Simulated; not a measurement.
IrO2: band structure with PBEsol

Crystal: IrO2.

```
Ir O
1.0
     4.90337    0.00000    0.00000
     0.00000    4.90337    0.00000
     0.00000    0.00000    4.90337
Ir O
4 8
Cartesian
  0.0000 0.0000 0.0000
  0.0000 2.4517 2.4517
  2.4517 0.0000 2.4517
  2.4517 2.4517 0.0000
  1.7155 1.7155 1.7155
  3.1879 4.1672 0.7362
  0.7362 3.1879 4.1672
  4.1672 0.7362 3.1879
  3.1879 3.1879 3.1879
  1.7155 0.7362 4.1672
  4.1672 1.7155 0.7362
  0.7362 4.1672 1.7155
```

Measurements of this composition are mostly on another form, of space group No. 136.

- Program: an electronic-structure code
- Task: band structure
- Functional: PBEsol
- Potentials or basis: built-in PAW
- Cutoff: 420 eV (not typed: the program's choice for these potentials)
- k mesh: 6 × 6 × 6
- Occupations: fermi-dirac, width 0.05 eV
- Spin: no spin polarisation
- Path: [["G", "X", "M", "G", "R", "X"], ["M", "R"]]
- Points for each segment of the path: 10

The pressure is -8.0 GPa. The largest force is 0.083 eV/Å. The band gap on the k mesh is none (metal or under the smearing width).

Forces in eV/Å, atoms in the order of the input:
```
Ir   0.000  0.000  0.000
Ir   0.000  0.000  0.000
Ir   0.000  0.000  0.000
Ir   0.000  0.000  0.000
O   -0.048 -0.048 -0.048
O    0.048 -0.048  0.048
O    0.048  0.048 -0.048
O   -0.048  0.048  0.048
O    0.048  0.048  0.048
O   -0.048  0.048 -0.048
O   -0.048 -0.048  0.048
O    0.048 -0.048 -0.048
```

Levels at the corners of the path, in eV from the Fermi level:
```
point  band 56  band 57  band 58  band 59  band 60  band 61
    Γ    -1.90    -1.27     0.13     0.13     0.13     1.15
    X    -0.95    -0.34    -0.34    -0.24    -0.24     2.34
    M    -1.15    -0.05    -0.05    -0.05    -0.05     2.56
    Γ    -1.90    -1.27     0.13     0.13     0.13     1.15
    R    -1.92     0.63     0.63     0.63     0.63     1.62
    X    -0.95    -0.34    -0.34    -0.24    -0.24     2.34
    M    -1.15    -0.05    -0.05    -0.05    -0.05     2.56
    R    -1.92     0.63     0.63     0.63     0.63     1.62
```

It took 10 s on 4 threads of Arm Neoverse V2, with other jobs on the host, peak memory 0.67 GiB.

Caveat: the pressure holds a Pulay correction of +0.9 GPa for the finite cutoff; spin-orbit coupling is left out, which moves the levels of the heavy elements; the PAW data sets come from PBE, with cores solved anew for the run's functional, which leaves a small shift of forces and pressure.
